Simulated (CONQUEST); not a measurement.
# Fe (Im-3m) in CONQUEST: reference runs

Aim: a first look at Fe with PBE, on the cell as given.

All numbers are computed with CONQUEST 1.3; they aren't measurements. Logs are shortened: lines on timing, memory, paths and dates and some standing lists are left out, and cuts for length are marked.

## (1) The crystal as given

The structure is cubic, space group Im-3m (No. 229). Conventional cell: a = 2.886 Å, b = 2.886 Å, c = 2.886 Å, α = 90.00°, β = 90.00°, γ = 90.00°. Fe (site symmetry m-3m) is surrounded by 8 Fe at 2.50 Å.

## (2) Single point, PBE, collinear spin, ferromagnetic start

File Conquest_input:

```
IO.Title Fe
IO.Coordinates coords.dat
IO.FractionalAtomicCoords T
IO.Iprint 2
IO.Iprint_init 1
General.NumberOfSpecies 1
General.PseudopotentialType hamann
AtomMove.TypeOfRun static
AtomMove.FullStress T
Grid.GridCutoff 150
DM.SolutionMethod diagon
Diag.MPMesh T
Diag.GammaCentred T
Diag.MPMeshX 9
Diag.MPMeshY 9
Diag.MPMeshZ 9
Diag.kT 0.00183747
minE.SCTolerance 1e-6
SC.MaxIters 100
IO.AtomChargeOutput T
Spin.SpinPolarised T
Spin.FixSpin F
SC.LinearMixingFactor 0.3
SC.MaxPulay 8
IO.DumpChargeDensity T
IO.DumpESPot T
%block ChemicalSpeciesLabel
1 55.850 Fe
%endblock
%block Fe
Atom.SpinNeUp 9.5000
Atom.SpinNeDn 6.5000
%endblock
```

File coords.dat:

```
    5.4537495957     0.0000000000     0.0000000000
    0.0000000000     5.4537495957     0.0000000000
    0.0000000000     0.0000000000     5.4537495957
2
  0.0000000000   0.0000000000   0.0000000000 1 T T T
  0.5000000000   0.5000000000   0.5000000000 1 T T T
```

Potentials or basis: PseudoDojo NC PBE, DZP, grid cutoff 150 Ha.

On the command line:

```
OMP_NUM_THREADS=1 Conquest
```

What it wrote:

```text
Simulation cell dimensions:     5.4537 a0 x     5.4537 a0 x     5.4537 a0

      Atomic coordinates (a0)
         Atom         X         Y         Z  Species
            1    0.0000    0.0000    0.0000        1
            2    2.7269    2.7269    2.7269        1

         Monkhorst-Pack mesh:   9 x   9 x   9 gamma-centred
        This calculation includes non-local pseudopotentials,
         with a maximum core radius of      6.87869511

    Job title: Fe
    Job to be run: static calculation

    Ground state search:
      Support functions represented with PAO basis
      1:1 PAO to SF mapping
      Spin-polarised electrons; population difference free
      Solving for the K matrix using diagonalisation
      Using Fermi-Dirac smearing

    Integration grid size:     32 x   32 x   32

    Integration grid spacing:  0.170 a0 x 0.170 a0 x 0.170 a0

    Number of species:  1
    --------------------------------------------------------
    |   #  mass (au)  Charge (e)  SF Rad (a0)  NSF  Label  |
    --------------------------------------------------------
    |   1     55.850      16.000        7.158   19  Fe     |
    --------------------------------------------------------
          SCF tolerance:                 0.00000100
          SCF iterations:               100

    The functional used will be GGA PBE96

           radial cut-off to be used is taken to be max PAO cut-off radius for this species:    6.878695

           greatest ang. mom. for making density from PAOs:  2
    Minimum blocs/proc is      512. Maximum blocs/proc is      512
    set_atom_dens: In set_atomic_density, electrons (spin=1):      19.000000000000
    set_atom_dens: In set_atomic_density, electrons (spin=2):      13.000000000000
 matrix_size & matrix_size_padH =           38          38

    Screened ion int: energy:    -204.952025771153 Ha

    new_SC_potl: Starting.  Tolerance:  0.10000E-05

    PulayMixSC: Starting Pulay mixing, A_up =  0.300 A_dn =  0.300
    PulayMixSC: Spin populations are to be relaxed.
          Harris-Foulkes Energy            :      -250.644201489247109 Ha
          GroundState Energy (E-(1/2)TS)   :      -250.644523784153535 Ha
          Free Energy (E-TS)               :      -250.644846079059988 Ha
          DFT Total Energy                 :      -250.656760165494745 Ha
          Total number of electrons        :        32.000000000000028
          Number of electrons spin up      :        19.000000000000128
          Number of electrons spin down    :        12.999999999999902
          Spin polarisation (NeUP - NeDN)  :         6.000000000000226
    PulayMixSC: Pulay iteration     1 residual:              0.84499E-02
          Harris-Foulkes Energy            :      -250.651606225665489 Ha
          GroundState Energy (E-(1/2)TS)   :      -250.651915810576867 Ha
          Free Energy (E-TS)               :      -250.652225395488216 Ha
          DFT Total Energy                 :      -250.660220099395332 Ha
          Total number of electrons        :        32.000009412061345
          Number of electrons spin up      :        18.863136678823547
          Number of electrons spin down    :        13.136872733237801
          Spin polarisation (NeUP - NeDN)  :         5.726263945585746
    PulayMixSC: Pulay iteration     2 residual:              0.58960E-02
          Harris-Foulkes Energy            :      -250.661185453238204 Ha
          GroundState Energy (E-(1/2)TS)   :      -250.661533447335415 Ha
          Free Energy (E-TS)               :      -250.661881441432598 Ha
          DFT Total Energy                 :      -250.661626725874328 Ha
          Total number of electrons        :        32.000030178754869
          Number of electrons spin up      :        18.568784413285705
          Number of electrons spin down    :        13.431245765469166
          Spin polarisation (NeUP - NeDN)  :         5.137538647816539
    PulayMixSC: Pulay iteration     3 residual:              0.87742E-03
          Harris-Foulkes Energy            :      -250.661672225499501 Ha
          GroundState Energy (E-(1/2)TS)   :      -250.662021619116132 Ha
          Free Energy (E-TS)               :      -250.662371012732763 Ha
          DFT Total Energy                 :      -250.661822962804564 Ha
          Total number of electrons        :        32.000032415140204
          Number of electrons spin up      :        18.511234622955197
          Number of electrons spin down    :        13.488797792185006
          Spin polarisation (NeUP - NeDN)  :         5.022436830770191
    PulayMixSC: Pulay iteration     4 residual:              0.39163E-03
          Harris-Foulkes Energy            :      -250.661899133738530 Ha
          GroundState Energy (E-(1/2)TS)   :      -250.662246956172623 Ha
          Free Energy (E-TS)               :      -250.662594778606717 Ha
          DFT Total Energy                 :      -250.661876194400236 Ha
          Total number of electrons        :        32.000029976825346
          Number of electrons spin up      :        18.442902399073482
          Number of electrons spin down    :        13.557127577751867
          Spin polarisation (NeUP - NeDN)  :         4.885774821321615
    PulayMixSC: Pulay iteration     5 residual:              0.95354E-04
          Harris-Foulkes Energy            :      -250.661897109384455 Ha
          GroundState Energy (E-(1/2)TS)   :      -250.662242855610458 Ha
          Free Energy (E-TS)               :      -250.662588601836433 Ha
          DFT Total Energy                 :      -250.661897876755830 Ha
          Total number of electrons        :        32.000030295692156
          Number of electrons spin up      :        18.440449934752156
          Number of electrons spin down    :        13.559580360939998
          Spin polarisation (NeUP - NeDN)  :         4.880869573812157
    PulayMixSC: Pulay iteration     6 residual:              0.58778E-04
          Harris-Foulkes Energy            :      -250.661897340746748 Ha
          GroundState Energy (E-(1/2)TS)   :      -250.662244088855317 Ha
          Free Energy (E-TS)               :      -250.662590836963886 Ha
          DFT Total Energy                 :      -250.661897562528253 Ha
          Total number of electrons        :        32.000032599518420
          Number of electrons spin up      :        18.430990740943702
          Number of electrons spin down    :        13.569041858574721
          Spin polarisation (NeUP - NeDN)  :         4.861948882368981
    PulayMixSC: Pulay iteration     7 residual:              0.34593E-04
          Harris-Foulkes Energy            :      -250.661898131176031 Ha
          GroundState Energy (E-(1/2)TS)   :      -250.662244834865135 Ha
          Free Energy (E-TS)               :      -250.662591538554267 Ha
          DFT Total Energy                 :      -250.661897423356947 Ha
          Total number of electrons        :        32.000033079072821
          Number of electrons spin up      :        18.423582202100025
          Number of electrons spin down    :        13.576450876972800
          Spin polarisation (NeUP - NeDN)  :         4.847131325127226
    PulayMixSC: Pulay iteration     8 residual:              0.30015E-04
          Harris-Foulkes Energy            :      -250.661896419588061 Ha
          GroundState Energy (E-(1/2)TS)   :      -250.662243892404689 Ha
          Free Energy (E-TS)               :      -250.662591365221346 Ha
          DFT Total Energy                 :      -250.661896422590473 Ha
          Total number of electrons        :        32.000030294634584
          Number of electrons spin up      :        18.421187747684144
          Number of electrons spin down    :        13.578842546950437
          Spin polarisation (NeUP - NeDN)  :         4.842345200733707
    PulayMixSC: Pulay iteration     9 residual:              0.23321E-05
          Harris-Foulkes Energy            :      -250.661896441243698 Ha
          GroundState Energy (E-(1/2)TS)   :      -250.662243913563969 Ha
          Free Energy (E-TS)               :      -250.662591385884241 Ha
          DFT Total Energy                 :      -250.661896426525942 Ha
          Total number of electrons        :        32.000030336289313
          Number of electrons spin up      :        18.422126748008541
          Number of electrons spin down    :        13.577903588280769
          Spin polarisation (NeUP - NeDN)  :         4.844223159727772
    PulayMixSC: Pulay iteration    10 residual:              0.23142E-05
          Harris-Foulkes Energy            :      -250.661896764338167 Ha
          GroundState Energy (E-(1/2)TS)   :      -250.662244232847371 Ha
          Free Energy (E-TS)               :      -250.662591701356547 Ha
          DFT Total Energy                 :      -250.661896756099310 Ha
          Total number of electrons        :        32.000030345115150
          Number of electrons spin up      :        18.422087899961273
          Number of electrons spin down    :        13.577942445153873
          Spin polarisation (NeUP - NeDN)  :         4.844145454807400
    PulayMixSC: Pulay iteration    11 residual:              0.17551E-05
          Harris-Foulkes Energy            :      -250.661896806907350 Ha
          GroundState Energy (E-(1/2)TS)   :      -250.662244261971097 Ha
          Free Energy (E-TS)               :      -250.662591717034815 Ha
          DFT Total Energy                 :      -250.661896806916673 Ha
          Total number of electrons        :        32.000030677113337
          Number of electrons spin up      :        18.422121332290832
          Number of electrons spin down    :        13.577909344822503
          Spin polarisation (NeUP - NeDN)  :         4.844211987468329
    PulayMixSC: Pulay iteration    12 residual:              0.84213E-07
    PulayMixSC: Reached SCF tolerance of  0.84213E-07 after     12 iterations
      | Number of electrons (u/d)=        18.422121       13.577909
      |* band energy as 2Tr[K.H] =       -46.297146426851555 Ha
      |  screened ion-ion energy =      -204.952025771152734 Ha
      |  Ha correction           =         0.455645093616342 Ha
      |  XC correction           =         0.131630204749318 Ha
      | GS Energy as E-(1/2)TS   =      -250.662244261971097 Ha
      | Free Energy as E-TS      =      -250.662591717034815 Ha
      |* Harris-Foulkes energy   =      -250.661896806907350 Ha
      |* DFT total energy        =      -250.661896806916673 Ha
      |  estimated accuracy      =         0.000000000009322 Ha

    force: Forces on atoms (Ha/a0)
    force:  Atom   X              Y              Z
    force:     1   0.0000000000   0.0000000000  -0.0000000000
    force:     2  -0.0000000000   0.0000000000   0.0000000000

    force: Maximum force :        0.00000000(Ha/a0) on atom         2 in z direction
    force: Force Residual:        0.00000000 Ha/a0
    force: Total stress:          5.39407765    -0.00000000     0.00000000 GPa
                            -0.00000000     5.39407765    -0.00000000
                             0.00000000    -0.00000000     5.39407765
    force: Average pressure:     -5.39407765 GPa

    force: Finished force
    get_E_and_F: Change in energy during last step of electronic optimisation: -0.42569E-07

    BIBLIOGRAPHY: Please consider citing the following references in the conquest.bib file

    CONQUEST:         Bowler2002pt, Miyazaki2004, Nakata2020
    Basis:            Bowler2019
    DM:               Bowler:2006xr
    Pseudopotentials: Hamann2013, Bowler2019
    XC functional:    Perdew1996
```

It took 2.9 min on 1 thread of AMD EPYC 9B45 (Zen 5), shared host; peak memory 0.61 GiB.

What came out:

* Free energy: -6820.8766 eV
* Pressure: -5.4 GPa
* Band gap on the k mesh: none (metal or under the smearing width)
* Net moment: 4.84 μB per cell
* Site moments: Fe +2.42 μB

Levels at points of the mesh, in eV from the Fermi level:
Spin up:
```
           k point  band 14  band 15  band 16  band 17  band 18  band 19  band 20  band 21  band 22  band 23
(0.00, 0.00, 0.00)    -2.31    -1.14    -1.14    -0.06    -0.06    -0.06     9.93     9.93     9.93    16.10
```
Spin down:
```csv
k point,band 10,band 11,band 12,band 13,band 14,band 15,band 16,band 17,band 18,band 19
"(0.00, 0.00, 0.00)",-2.54,-2.54,0.04,0.04,0.04,1.96,1.96,2.61,2.61,2.61
```

Caveat: the box holds several primitive cells, so bands are folded and the points are those of the box's own zone; moments can come out somewhat high in this basis; the basis of atomic orbitals isn't converged, which shifts pressures, moduli and gaps.
